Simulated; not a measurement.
## Two runs on RbAu

Structure: COD 1517938, as refined from experiment and not relaxed.

First run: DFT, PBE, all-electron LAPW, scalar-relativistic.

Command: `dft run input.yaml --threads 1 --pin off --max-ram 2048MiB --backend cpu --events-out ev --progress --plain --runs-dir out` The run took 10 s on 1 thread of Arm Neoverse V2, with other jobs on the host.

```yaml
crystal:
  lattice:
    - [4.098, 0.0, 0.0]
    - [0.0, 4.098, 0.0]
    - [0.0, 0.0, 4.098]
  atoms:
    - { symbol: Rb, position: [0.5, 0.5, 0.5] }
    - { symbol: Au, position: [0.0, 0.0, 0.0] }
kpoints:
  mp_grid: { grid: [9, 9, 9] }
scf:
  occupations: { method: fermi_dirac, width: 0.05 }
hamiltonian:
  xc: pbe
  pseudopotentials: { kind: all_electron, lapw: { basis_error: 0.001 } }
output:
  forces: true
  stress: true
  eigenvalues: true
basis:
  ecutwfc: 150
```

Result: converged; pressure 1.00 GPa; gap on the k mesh 0.81 eV (the mesh can miss the band edges); 9 SCF iterations.

Spin–orbit coupling is left out, though it moves levels of the heavy atoms by tenths of an eV or more.

The input is then changed:

```diff
@@ -14,4 +14,5 @@
   xc: pbe
   pseudopotentials: { kind: all_electron, lapw: { basis_error: 0.001 } }
+  dispersion: d4
 output:
   forces: true
```

Question: What does the second run give?

Answer: It converged; pressure 0.03 GPa; gap on the k mesh 0.81 eV (the mesh can miss the band edges); 9 SCF iterations.

The results part of its log:

```
SCF 1 converged in 9 iterations: F = -598348.434625 eV  dr2 = 1.28e-8
SCF converged after 9 iterations
Free energy (F): -598348.434625 eV
Harris-Foulkes:  -598348.434625 eV  (|F-HF|=1.80e-8)
Internal energy: -598348.434620 eV  (E = F + TS)
E sigma→0 (E₀):  -598348.434622 eV
Entropy (-TS):   -0.000006 eV (-0.003 meV/atom)
Fermi energy:    9.284662 eV
--- Per-component energies (eV) ---
  E_band       = -3545.930317
  E_kinetic    = 672926.604023
  E_xc         = -12659.337457
  E_electrostatic = -1258615.295946  (all electrons and nuclei)
  E_disp       = -0.405239  (pairwise vdW)
  E_smearing   = -0.000006  (= −TS)
  E_closure    = 0.000000  (closes the sum)
  E_atoms      = -598343.363048  (free atoms, spherical and without spin; not in F)
  Σ components = -598348.434625   (vs F -598348.434625, Δ=0.00e0)
  Basis errors (estimates in eV, not in F): energy 1.3e-4 per atom: plane waves 1.0e-4 (7.3e-5 summed), levels above the bands 1.4e-74, relativity 3.0e-8, radial functions 2.7e-5, core shells 2.0e-7; eigenvalues (radial functions only) 5.2e-5; not estimated: angular momenta, meshes, grids; target (lapw.basis_error) 1.0e-3; muffin-tin radii Rb 1.657 Å, Au 1.892 Å
--- Forces (eV/Å), atoms counted from 1 ---
  atom   1  Rb    -0.00000000     0.00000000     0.00000000
  atom   2  Au     0.00000000     0.00000000     0.00000000
  max |Σ_I F_I| component: 1.61e-30 eV/Å
--- Stress (GPa, compression-positive) ---
        0.026655      -0.000000       0.000000
       -0.000000       0.026655       0.000000
        0.000000       0.000000       0.026655
  P = ⅓ Tr σ = 0.0267 GPa (0.267 kbar)
--- Band table (eV; the first three rows and the last of 35) ---
  k-point 0: bands = ["-210.6086", "-210.6086", "-210.6086", "-94.7978", "-89.7738", "-89.7738", "-89.7729", "-89.7729", "-89.7729", "-67.8608", "-67.8605", "-67.8605", "-67.8605", "-67.8604", "-67.8604", "-67.8604", "-46.2524", "-46.2524", "-46.2524", "-17.8202", "-1.7978", "-1.7978", "-1.7978", "5.3046", "6.1837", "6.1837", "6.6848", "6.6848", "6.6848", "13.9176", "13.9176", "15.5697", "15.5697", "15.5697", "18.0641"]
  k-point 1: bands = ["-210.6086", "-210.6086", "-210.6086", "-94.7978", "-89.7738", "-89.7738", "-89.7729", "-89.7729", "-89.7729", "-67.8608", "-67.8605", "-67.8605", "-67.8605", "-67.8604", "-67.8604", "-67.8604", "-46.2525", "-46.2524", "-46.2524", "-17.8176", "-1.8524", "-1.7947", "-1.7947", "5.4560", "6.1952", "6.2344", "6.6770", "6.6770", "6.6890", "13.4858", "13.9138", "15.3236", "15.3236", "15.3813", "18.0405"]
  k-point 2: bands = ["-210.6086", "-210.6086", "-210.6086", "-94.7978", "-89.7738", "-89.7738", "-89.7729", "-89.7729", "-89.7729", "-67.8608", "-67.8605", "-67.8605", "-67.8605", "-67.8604", "-67.8604", "-67.8604", "-46.2528", "-46.2524", "-46.2524", "-17.8110", "-1.9854", "-1.7867", "-1.7867", "5.8591", "6.2247", "6.3941", "6.6576", "6.6576", "6.6996", "12.2274", "13.9034", "14.8356", "14.8356", "15.8217", "17.9809"]
  k-point 34: bands = ["-210.6086", "-210.6086", "-210.6086", "-94.7977", "-89.7738", "-89.7738", "-89.7729", "-89.7729", "-89.7729", "-67.8608", "-67.8605", "-67.8605", "-67.8605", "-67.8604", "-67.8604", "-67.8604", "-46.2531", "-46.2531", "-46.2531", "-17.7592", "-2.0736", "-2.0734", "-2.0734", "6.4888", "6.5153", "6.5153", "6.9157", "6.9157", "8.8741", "10.9823", "10.9823", "11.4096", "16.9823", "17.1579", "17.1579"]
```
